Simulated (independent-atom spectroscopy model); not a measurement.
K₂HfF₆: photoelectron survey

Material: K₂HfF₆, density 4.875 g/cm³ (from a DFT-relaxed cell). Simulated without chemical shifts from Dirac-Slater cross sections, dipole angular factors and TPP-2M paths; analyser transmission is flat. The TPP-2M gap parameter is set to 0, which shortens the paths if the solid is an insulator. Listed are full shells bound by more than 14 eV, with kinetic energy above 150 eV and area above 1 % of the strongest (a doublet is listed only if both partners pass the cuts on binding and kinetic energy, and then whole if its stronger partner passes 1 %); Auger lines and the 2s levels of N, O and F are left out, and shallow levels are bands in real solids.

Input settings:

```yaml
task: "xps"
elements: ["K", "Hf", "F"]
counts: [2, 1, 6]
density: 4.875   # g/cm^3
photon_energy: 1486.7   # eV
source_analyser_angle: 60   # deg
valence_electrons: 48
tpp_gap_parameter: 0.0   # eV
```

Conditions: photon energy 1486.7 eV, 60° between source and analyser.

```
binding energy (eV)  assignment  relative intensity
               14.2    Hf 4f7/2                23.5
               15.9    Hf 4f5/2                18.6
               18.3        K 3p                 4.1
               29.9    Hf 5p3/2                 4.1
               34.8        K 3s                 3.4
               38.0    Hf 5p1/2                 1.9
               64.2       Hf 5s                 2.0
              211.5    Hf 4d5/2                45.5
              220.0    Hf 4d3/2                31.2
              294.6     K 2p3/2                25.5
              297.3     K 2p1/2                13.1
              378.6        K 2s                22.3
              380.7    Hf 4p3/2                23.1
              438.2    Hf 4p1/2                 9.3
              538.0       Hf 4s                 7.7
              685.4        F 1s               100.0
```

Question: How do the shares of the listed intensity compare with the atomic fractions?

Answer: Hf: 49.8 % of the intensity, 11.1 % of the atoms; F: 29.8 % of the intensity, 66.7 % of the atoms; K: 20.4 % of the intensity, 22.2 % of the atoms. Subshell cross sections and mean free paths differ from peak to peak.
